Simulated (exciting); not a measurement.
# Si (I4_1/amd) in exciting: a series of runs

One crystal, Si, is run at these levels: LDA-HL+D2, HTBS, PW91; tasks: real-space fields, optical spectrum.

All numbers are computed with exciting sodium; they aren't measurements. Logs are shortened: lines on timing, memory, paths and dates and some standing lists are left out, and cuts for length are marked.

## 1. Starting point

Symmetry: I4_1/amd, No. 141, tetragonal system. Conventional cell: a = 4.743 Å, b = 4.743 Å, c = 2.659 Å, α = 90.00°, β = 90.00°, γ = 90.00°. Si (site symmetry -4m2) has 6 Si at 2.46 to 2.66 Å as nearest neighbours.

This isn't the form of Si at room conditions, which is diamond.

## 2. Real-space fields, LDA-HL+D2 (volume scaled by 0.8)

The input, input.xml:

```xml
<input>
  <title>Si</title>
  <structure speciespath="./" tshift="false" cartesian="true">
    <crystal scale="6.3284436997">
      <basevect>-0.657352549964 0.657352549964 0.368476932931</basevect>
      <basevect>0.657352549964 -0.657352549964 0.368476932931</basevect>
      <basevect>0.657352549964 0.657352549964 -0.368476932931</basevect>
    </crystal>
    <species speciesfile="Si.xml" rmt="2">
      <atom coord="0.000000000000 0.000000000000 2.331885524689"/>
      <atom coord="4.160018603302 0.000000000000 1.165942762344"/>
    </species>
  </structure>
  <groundstate do="fromscratch" ngridk="11 11 11" rgkmax="6.5" gmaxvr="14" lmaxapw="10" lmaxmat="10" lmaxvr="8" stype="Fermi Dirac" swidth="0.00183747" nempty="10" ValenceRelativity="iora*" epsengy="1e-05" epspot="1e-05" maxscl="60" outputlevel="low">
    <libxc exchange="XC_LDA_X" correlation="XC_LDA_C_HL"/>
  </groundstate>
  <properties>
    <chargedensityplot>
      <plot3d>
        <box grid="17 17 17">
          <origin coord="0 0 0"/>
          <point coord="1 0 0"/>
          <point coord="0 1 0"/>
          <point coord="0 0 1"/>
        </box>
      </plot3d>
    </chargedensityplot>
    <elfplot>
      <plot3d>
        <box grid="17 17 17">
          <origin coord="0 0 0"/>
          <point coord="1 0 0"/>
          <point coord="0 1 0"/>
          <point coord="0 0 1"/>
        </box>
      </plot3d>
    </elfplot>
    <exccplot>
      <plot3d>
        <box grid="17 17 17">
          <origin coord="0 0 0"/>
          <point coord="1 0 0"/>
          <point coord="0 1 0"/>
          <point coord="0 0 1"/>
        </box>
      </plot3d>
    </exccplot>
    <DFTD2/>
  </properties>
</input>
```

Potentials or basis: all-electron LAPW+lo, shipped species files, valence relativity iora*.

Started as:

```console
OMP_NUM_THREADS=1 exciting_smp
```

INFO.OUT:

```text
================================================================================
EXCITING SODIUM started
[... 10 lines left out ...]

 Lattice vectors (cartesian) :
     -4.1600186033      4.1600186033      2.3318855247
      4.1600186033     -4.1600186033      2.3318855247
      4.1600186033      4.1600186033     -2.3318855247

 Reciprocal lattice vectors (cartesian) :
      0.0000000000      0.7551871646      1.3472327952
      0.7551871646      0.0000000000      1.3472327952
      0.7551871646      0.7551871646      0.0000000000

 Unit cell volume                           :     161.4201562597
 Brillouin zone volume                      :       1.5366743484

 Species :    1 (Si)
     parameters loaded from                 :    Si.xml
     name                                   :    silicon

     atomic positions (cartesian) :
       1 :   0.00000000 -0.00000000  2.33188552
       2 :   4.16001860 -0.00000000  1.16594276

 Total number of atoms per unit cell        :       2

 Spin treatment                             :    spin-unpolarised

 Number of Bravais lattice symmetries       :      16
 Number of crystal symmetries               :      16

 k-point grid                               :      11   11   11
 Total number of k-points                   :     126
 k-point set is reduced with crystal symmetries

 R^MT_min * |G+k|_max (rgkmax)              :       6.50000000

 G-vector grid sizes                        :      30    30    30
 Total number of G-vectors                  :    7499

 Total nuclear charge                       :     -28.00000000
 Total electronic charge                    :      28.00000000

 Number of empty states                     :      10
 Total number of valence states             :      15

 Exchange-correlation type                  :     100
     libxc; exchange: Slater exchange; correlation: Hedin & Lundqvist (see libxc for references)

 Smearing scheme                            :    Fermi-Dirac
[... 7 lines left out ...]
* Groundstate module started                                                   *
********************************************************************************
 Output level for this task is set to low

++++++++++++++++++++++++++++++++++++++++++++++++++++++++++++++++++++++++++++++++
[... 5 lines left out ...]
+ SCF iteration number :    1                                                  +
++++++++++++++++++++++++++++++++++++++++++++++++++++++++++++++++++++++++++++++++
 Total energy                               :      -577.55905117
 _______________________________________________________________
 Fermi energy                               :         0.42674019
 DOS at Fermi energy (states/Ha/cell)       :        14.73803113
 Electron charge: Core leakage              :         0.00807524

++++++++++++++++++++++++++++++++++++++++++++++++++++++++++++++++++++++++++++++++
+ SCF iteration number :    2                                                  +
++++++++++++++++++++++++++++++++++++++++++++++++++++++++++++++++++++++++++++++++
 Total energy                               :      -577.70797161
 _______________________________________________________________
 Fermi energy                               :         0.42619486
 DOS at Fermi energy (states/Ha/cell)       :        14.76479031
 Electron charge: Core leakage              :         0.00802596

 RMS change in effective potential (target) :  0.104721E-01  ( 0.100000E-04)
 Absolute change in total energy   (target) :  0.148920      ( 0.100000E-04)
 Charge distance                   (target) :  0.778878E-03  ( 0.100000E-04)

++++++++++++++++++++++++++++++++++++++++++++++++++++++++++++++++++++++++++++++++
+ SCF iteration number :    3                                                  +
++++++++++++++++++++++++++++++++++++++++++++++++++++++++++++++++++++++++++++++++
 Total energy                               :      -577.81861415
 _______________________________________________________________
 Fermi energy                               :         0.42574846
 DOS at Fermi energy (states/Ha/cell)       :        14.87482043
 Electron charge: Core leakage              :         0.00798876
[... 70 lines left out ...]
++++++++++++++++++++++++++++++++++++++++++++++++++++++++++++++++++++++++++++++++
+ SCF iteration number :    9                                                  +
++++++++++++++++++++++++++++++++++++++++++++++++++++++++++++++++++++++++++++++++
 Total energy                               :      -578.04010934
 _______________________________________________________________
 Fermi energy                               :         0.42457611
 DOS at Fermi energy (states/Ha/cell)       :        15.21710537
 Electron charge: Core leakage              :         0.00791061

 RMS change in effective potential (target) :  0.221052E-08  ( 0.100000E-04)
 Absolute change in total energy   (target) :  0.874340E-06  ( 0.100000E-04)
 Charge distance                   (target) :  0.315283E-08  ( 0.100000E-04)

++++++++++++++++++++++++++++++++++++++++++++++++++++++++++++++++++++++++++++++++
+ SCF iteration number :   10                                                  +
++++++++++++++++++++++++++++++++++++++++++++++++++++++++++++++++++++++++++++++++
 Total energy                               :      -578.04010922
 _______________________________________________________________
 Fermi energy                               :         0.42457611
 DOS at Fermi energy (states/Ha/cell)       :        15.21710493
 Electron charge: Core leakage              :         0.00791061

 RMS change in effective potential (target) :  0.280466E-09  ( 0.100000E-04)
 Absolute change in total energy   (target) :  0.112892E-06  ( 0.100000E-04)
 Charge distance                   (target) :  0.591242E-09  ( 0.100000E-04)

++++++++++++++++++++++++++++++++++++++++++++++++++++++++++++++++++++++++++++++++
| Convergency criteria checked for the last 2 iterations                       +
| Convergence targets achieved. Performing final SCF iteration                 +
++++++++++++++++++++++++++++++++++++++++++++++++++++++++++++++++++++++++++++++++
 Total energy                               :      -578.04010921
 _______________________________________________________________
 Fermi energy                               :         0.42457611
 DOS at Fermi energy (states/Ha/cell)       :        15.21710494
 Electron charge: Core leakage              :         0.00791061

++++++++++++++++++++++++++++++++++++++++++++++++++++++++++++++++++++++++++++++++
[... 9 lines left out ...]
| EXCITING SODIUM stopped                                                      =
================================================================================
```

Run time: 41 s. Hardware: 1 thread of Arm Neoverse V2, shared host; peak memory 0.12 GiB.

What came out:

* Free energy: -15729.2776 eV
* Band gap on the k mesh: none (metal or under the smearing width)
* Dispersion energy per atom: -0.307 eV

Caveat: the log's total energy holds no entropy term; the free energy is that total less TS from the occupations; the dispersion energy is computed afterwards and isn't part of the total energy.

## 3. Optical spectrum, HTBS (volume scaled by 1.15)

The input, input.xml:

```xml
<input>
  <title>Si</title>
  <structure speciespath="./" tshift="false">
    <crystal scale="1.88972612463">
      <basevect>-2.484461990100 2.484461990100 1.392657462400</basevect>
      <basevect>2.484461990100 -2.484461990100 1.392657462400</basevect>
      <basevect>2.484461990100 2.484461990100 -1.392657462400</basevect>
    </crystal>
    <species speciesfile="Si.xml" rmt="2">
      <atom coord="0.500000000000 0.500000000000 0.000000000000"/>
      <atom coord="0.250000000000 0.750000000000 0.500000000000"/>
    </species>
  </structure>
  <groundstate do="fromscratch" ngridk="9 9 9" rgkmax="6.5" gmaxvr="14" lmaxapw="10" lmaxmat="10" lmaxvr="8" stype="Fermi Dirac" swidth="0.00036749" nempty="28" ValenceRelativity="iora*" epsengy="1e-05" epspot="1e-05" maxscl="60" outputlevel="normal" vkloff="0.5 0.5 0.5">
    <libxc exchange="XC_GGA_X_HTBS" correlation="XC_GGA_C_PBE"/>
  </groundstate>
  <properties>
    <momentummatrix/>
    <dielmat intraband="false" wmax="0.8" wgrid="200" swidth="0.01" tevout="true">
      <epscomp>1 1</epscomp>
      <epscomp>2 2</epscomp>
      <epscomp>3 3</epscomp>
    </dielmat>
  </properties>
</input>
```

Potentials or basis: all-electron LAPW+lo, shipped species files, valence relativity iora*.

Started as:

```console
OMP_NUM_THREADS=1 exciting_smp
```

INFO.OUT:

```text
================================================================================
EXCITING SODIUM started
[... 10 lines left out ...]

 Lattice vectors (cartesian) :
     -4.6949527283      4.6949527283      2.6317411894
      4.6949527283     -4.6949527283      2.6317411894
      4.6949527283      4.6949527283     -2.6317411894

 Reciprocal lattice vectors (cartesian) :
      0.0000000000      0.6691425527      1.1937316125
      0.6691425527      0.0000000000      1.1937316125
[... 86 lines left out ...]
 Exchange energy                            :       -40.16610479
 Correlation energy                         :        -1.11726709
[... 290 lines left out ...]
 RMS change in effective potential (target) :  0.507800E-09  ( 0.100000E-04)
 Absolute change in total energy   (target) :  0.599297E-07  ( 0.100000E-04)
 Charge distance                   (target) :  0.766879E-09  ( 0.100000E-04)

++++++++++++++++++++++++++++++++++++++++++++++++++++++++++++++++++++++++++++++++
| Convergency criteria checked for the last 2 iterations                       +
| Convergence targets achieved. Performing final SCF iteration                 +
++++++++++++++++++++++++++++++++++++++++++++++++++++++++++++++++++++++++++++++++
 Total energy                               :      -579.64249005
 _______________________________________________________________
 Fermi energy                               :         0.26481966
 Kinetic energy                             :       580.98814196
 Coulomb energy                             :     -1119.34706376
 Exchange energy                            :       -40.16631690
 Correlation energy                         :        -1.11725135

 DOS at Fermi energy (states/Ha/cell)       :        39.65577438

 Electron charges :
     core                                   :        20.00000000
     core leakage                           :         0.00714259
     valence                                :         8.00000000
     interstitial                           :         4.76266460
     charge in muffin-tin spheres :
                  atom     1    Si          :        11.61866770
                  atom     2    Si          :        11.61866770
     total charge in muffin-tins            :        23.23733540
     total charge                           :        28.00000000

++++++++++++++++++++++++++++++++++++++++++++++++++++++++++++++++++++++++++++++++
[... 9 lines left out ...]
| EXCITING SODIUM stopped                                                      =
================================================================================
```

EVALCORE.OUT:

```text
Species :    1 (Si), atom :    1
 n =  1, l =  0, k =  1 :   -65.13223562
 n =  2, l =  0, k =  1 :   -4.672133987
 n =  2, l =  1, k =  1 :   -3.080202672
 n =  2, l =  1, k =  2 :   -3.056367608

Species :    1 (Si), atom :    2
 n =  1, l =  0, k =  1 :   -65.13223562
 n =  2, l =  0, k =  1 :   -4.672133987
 n =  2, l =  1, k =  1 :   -3.080202672
 n =  2, l =  1, k =  2 :   -3.056367608
```

Run time: 35 s. Hardware: 1 thread of Arm Neoverse V2, shared host; peak memory 0.29 GiB.

What came out:

- Free energy: -15772.8761 eV
- All electrons inside the program's atomic spheres: Si 11.62 (radii Si 2.0 bohr)

Dielectric function (mean over the directions given):
```csv
energy (eV),real part,imaginary part
0.33,54.54,13.43
0.98,49.49,36.31
1.63,13.66,47.63
2.29,-9.09,30.61
2.94,-7.46,19.61
3.70,-9.93,12.19
4.35,-8.25,7.88
5.01,-6.87,4.95
5.66,-5.15,3.40
6.31,-4.35,2.31
7.08,-3.21,1.48
7.73,-2.46,1.26
8.38,-2.08,0.88
9.03,-1.63,0.71
9.69,-1.25,0.52
10.45,-0.94,0.46
11.10,-0.71,0.38
11.76,-0.54,0.32
12.41,-0.38,0.27
13.06,-0.26,0.24
13.82,-0.13,0.18
14.48,-0.02,0.16
15.13,0.06,0.13
15.78,0.14,0.12
16.44,0.20,0.10
17.20,0.28,0.08
17.85,0.33,0.07
18.50,0.38,0.07
19.16,0.42,0.06
19.92,0.47,0.05
```

Caveat: the intraband (Drude) term of the metal is left out; spectra need much finer meshes, so this one isn't converged; independent-particle spectra lack excitons.

(Continued in part 2 of 2.)
